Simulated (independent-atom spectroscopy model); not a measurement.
Cd₂B₂O₅: X-ray fluorescence

Material: Cd₂B₂O₅, density 5.114 g/cm³ (from a DFT-relaxed cell). Simulated primary fluorescence of a thick homogeneous sample (Sherman equation, xraylib cascade cross sections); no secondary enhancement or detector response. Only a fixed set of main lines is modelled (Kα, Kβ; from Sc Lℓ, Lη, Lα, Lβ1-4,6,15, Lγ1-3; from Gd Mα and Mβ, which are rough), and Siegbahn partners within 80 eV are merged at their weighted mean. Lines under 1 keV or 0.3 % are left out.

Conditions: 30 keV photons, incidence 60°, take-off 40° from the surface.

```tsv
energy (keV)	assignment	relative intensity	depth (μm)
3.133	Cd Lα1,2	0.58	3.1
3.317	Cd Lβ1	0.31	3.6
22.984	Cd Kα2	52.8	44
23.174	Cd Kα1	100.0	44
26.083	Cd Kβ1,3	30.2	48
26.644	Cd Kβ2	5.4	49
```

The depth is the 1/e sampling depth of each line in this geometry.

No peak is listed for B, O: its lines are not excited, lie outside the range or fall under the cut.
